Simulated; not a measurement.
⁴¹K nuclear quadrupole resonance in KBaYSi₂O₇

Cell: a Materials Project structure (computed, not necessarily an observed phase), taken as it stands.

```cif
data_KBaYSi2O7
_symmetry_space_group_name_H-M 'P2_1/c'
_symmetry_Int_Tables_number 14
_cell_length_a 9.8855
_cell_length_b 5.7873
_cell_length_c 14.4049
_cell_angle_alpha 90.000
_cell_angle_beta 116.995
_cell_angle_gamma 90.000
loop_
_atom_site_label
_atom_site_type_symbol
_atom_site_symmetry_multiplicity
_atom_site_Wyckoff_symbol
_atom_site_fract_x
_atom_site_fract_y
_atom_site_fract_z
K K 4 e 0.9935 0.7639 0.3617
Ba Ba 4 e 0.4651 0.2690 0.3283
Y Y 4 e 0.2605 0.2405 0.0212
Si13 Si 4 e 0.6735 0.2283 0.6214
Si14 Si 4 e 0.1711 0.7450 0.6461
O21 O 4 e 0.7419 0.9993 0.8491
O22 O 4 e 0.5196 0.2423 0.6380
O23 O 4 e 0.2989 0.4650 0.9079
O24 O 4 e 0.9912 0.7603 0.0645
O28 O 4 e 0.1781 0.7969 0.7637
O29 O 4 e 0.3232 0.5805 0.4606
O35 O 4 e 0.7365 0.4616 0.8731
```

One atom of each set is listed.

Level of theory: DFT, PBE, plane waves and PAW, scalar-relativistic, 420 eV cutoff, Γ-centred 3×4×2 k-points, Fermi–Dirac smearing 0.02 eV.

⁴¹K: I = 3/2, Q = 73.40 mb (year-2017 value). Static lattice, zero field.

Task: At which frequencies do the ⁴¹K NQR lines lie?

Result: For I = 3/2 there is one line, ν = (|C_Q|/2)(1 + η²/3)^½.

```tsv
site	atoms	V_zz (10²¹ V/m²)	C_Q (MHz)	η	line frequencies (MHz)
K	4	-1.76	-3.13	0.81	1.73
```

Task: And for 39K (I = 3/2, Q = 60.30 mb) on K?

Result: C_Q scales with Q to -2.57 MHz, with lines at 1.42 MHz.

The run took 2.2 min of wall time (2.2 min of CPU time) and 2.1 GiB at its peak, on 1 thread of Intel Xeon 6975P-C (Granite Rapids) (x86_64; 16 cores open to the job, memory cap 3.0 GiB, no GPU), a shared host with a load of 1.5 a core.
